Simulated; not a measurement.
Runs of the program on ScF3. The structure is cubic, space group Pm-3m (No. 221). Conventional cell: a = 4.012 Å, b = 4.012 Å, c = 4.012 Å, α = 90.00°, β = 90.00°, γ = 90.00°. Around Sc (site symmetry m-3m) lie 6 F at 2.01 Å. F (site symmetry 4/mmm) is surrounded by 2 Sc at 2.01 Å.

| cell | target pressure (GPa) | gap on the mesh (eV) | pressure (GPa) |
| --- | --- | --- | --- |
| relaxed | 0 | 7.01 | 0.0 |
| relaxed to 10 GPa | 10 | 7.49 | 10.0 |
| relaxed to 2 GPa | 2 | 7.12 | 2.0 |
| relaxed to 30 GPa | 30 | (a) | 30.0 |
| relaxed to 5 GPa | 5 | (b) | 5.0 |

Alike in all rows: task relaxation of cell and atoms; level r2SCAN; potentials or basis built-in PAW; no spin polarisation; k mesh 7 × 7 × 7; cutoff (eV) 500; smearing fermi-dirac 0.05 eV.

**Question.** Fill in the values left out.

**Answer.** (a) 8.09; (b) 7.27.

Caveats: odd divisions of the mesh miss points on the zone boundary, where band edges often lie, so the gap on the mesh can be too wide; the plane-wave basis is chosen anew once the cell has moved, so the energies of steps on either side of that aren't comparable; the PAW data sets come from PBE, with cores solved anew for the run's functional, which leaves a small shift of forces and pressure.

A k mesh can miss the band edges.

Cost: 5 timed runs behind this (r2SCAN cell relaxation; inputs of 4 atoms) took 14 to 23 s of wall time each (median 17 s), on 2 threads of Arm Neoverse N1. Launch command: `dft run input.yaml --threads 2 --pin off --max-ram 5632MiB --backend cpu --events-out ev --progress --plain --runs-dir out`. The hosts were shared with other jobs. The program was a development build.
